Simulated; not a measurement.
**Al$_{2}$Ru: how the energy converges with the cutoff**

Al$_{2}$Ru, I4/mmm, a = 3.121 Å, c = 8.444 Å. The structure is a Materials Project entry; whether it is the stable form wasn't checked. The program: PBE, PAW, cutoff varied, Γ-centred 18×18×18 mesh on 3 atoms, Gaussian smearing 0.10 eV; no spin polarisation. Single points at one geometry, the cutoff alone changed; ΔE is the energy at zero smearing over the run at 850 eV (runs within 0.3 meV/atom of it are left out). The runs up to 380 eV lie under the cutoff recommended for these PAW datasets.

```
cutoff (eV)  ΔE (meV/atom)
        150              ?
        200        3173.52
        250         582.75
        300          80.30
        350           8.92
        380           3.13
        420           1.40
        460           0.76
```

Assume ΔE falls exponentially with the cutoff, fit y = ln ΔE against x, the cutoff in eV, to the other rows, and predict the missing value.

y = 8.063, 6.368, 4.386, 2.188, 1.141, 0.336, -0.274. Means x = 337.1, y = 3.1726; Σ(Δx)² = 51743, ΣΔxΔy = -1752; the slope is their ratio. y = 14.59 − 0.03387 x, a factor of ten per 68 eV. At 150 eV this gives ΔE = 13487.25 meV/atom. The run gave 15802.08, a ratio of 0.85. Between neighbouring rows the decay runs from a factor of ten per 52 eV to one per 151 eV, so one exponential is only a rough guide. The fast fall gives way to a slow tail, so a fit to low cutoffs promises convergence too early.

Timing: 12 of the runs behind this (PBE single point; inputs of 3 atoms) took 5.8 to 34 s of wall time each (median 16 s), on one thread of Intel Xeon at 2.7 GHz. Launch command: `dft run input.yaml --threads 1 --pin off --max-ram 2560MiB --backend cpu --events-out ev --progress --plain --runs-dir out`. The hosts were shared, and the program was a development build.
